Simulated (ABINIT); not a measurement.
Runs of ABINIT 10.8.3 (patched build) on SnSb (Stistaite). The structure is trigonal, space group R-3m (No. 166). Conventional cell: a = 4.307 Å, b = 4.307 Å, c = 10.721 Å, α = 90.00°, β = 90.00°, γ = 120.00°. Sb (site symmetry -3m) is surrounded by 6 Sn at 3.06 Å. Sn (site symmetry -3m) is surrounded by 6 Sb at 3.06 Å. 

```tsv
task	level	potentials or basis	k mesh	cutoff (eV)	fine-grid cutoff	mesh quality	gap on the mesh (eV)	pressure (GPa)
band structure	WC	JTH PAW PBE v2.0	8 × 8 × 8	599	1197.3 eV	not flagged	none	(a)
band structure	HCTH407	JTH PAW PBE v2.0	8 × 8 × 8	599	1197.3 eV	not flagged	none	3.3
single point	LDA	JTH PAW LDA v2.0	3 × 3 × 3	408	816.342 eV	coarse	none	-
band structure	RPBE	JTH PAW PBE v2.0	8 × 8 × 8	599	1197.3 eV	not flagged	none	3.2
single point	PBE	JTH PAW PBE v2.0	5 × 5 × 5	599	1197.3 eV	not flagged	none	1.6
```

Alike in all rows: no spin polarisation; cell as given; smearing fermi-dirac 0.05 eV.

Q: Estimate the missing entries.

A: (a) -0.8.

Caveats: some runs use coarse meshes; the PAW data sets were made with another functional, which shifts forces and pressure a little (some runs); spin-orbit coupling is left out, which moves the levels of the heavy elements (some runs).

A k mesh can miss the band edges, and the runs leave out spin-orbit coupling on Sb, Sn.

A gap of «none» marks a metal or a gap under the smearing width.

Wall-clock times with 2 atoms in the input: LDA single point, 2.9 s; PBE single point, 12 s; WC band structure, 42 s; RPBE band structure, 42 s; HCTH407 band structure, 56 s. They ran on one thread of AMD EPYC 9R45 (Zen 5). Launch command: `abinit run.abi > log 2>&1`. The times give a sense of scale, and aren't a controlled comparison. The hosts were shared with other jobs, which can slow a run.
